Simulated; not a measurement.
The system is Pd.

```
CELL_PARAMETERS angstrom
0.00000 1.94650 1.94650
1.94650 0.00000 1.94650
1.94650 1.94650 0.00000
ATOMIC_POSITIONS crystal
Pd 0.00000 0.00000 0.00000
```

Base run:

| Item | Value |
| --- | --- |
| Program | unnamed code |
| Functional | PBEsol |
| Potentials or basis | all-electron LAPW, scalar-relativistic |
| Cutoff | 266 eV |
| Density cutoff | 1066 eV |
| Basis error allowed | 0.001 eV/atom |
| k mesh | 12 × 12 × 12 |
| Occupations | fermi-dirac, width 0.05 eV |
| Spin | no spin polarisation |

Its results: pressure -3.0 GPa.

Question: The run is repeated on the same cell with these changes: functional from PBEsol to r2SCAN. What comes out?

Answer: Pressure 2.1 GPa.

Not every run made on this cell is shown here.

Timing: of two timed runs behind this, the shorter took 8.5 s of wall time and the longer 11 s, on one thread of Arm Neoverse V1. The hosts were shared with other jobs. The program was a development build.
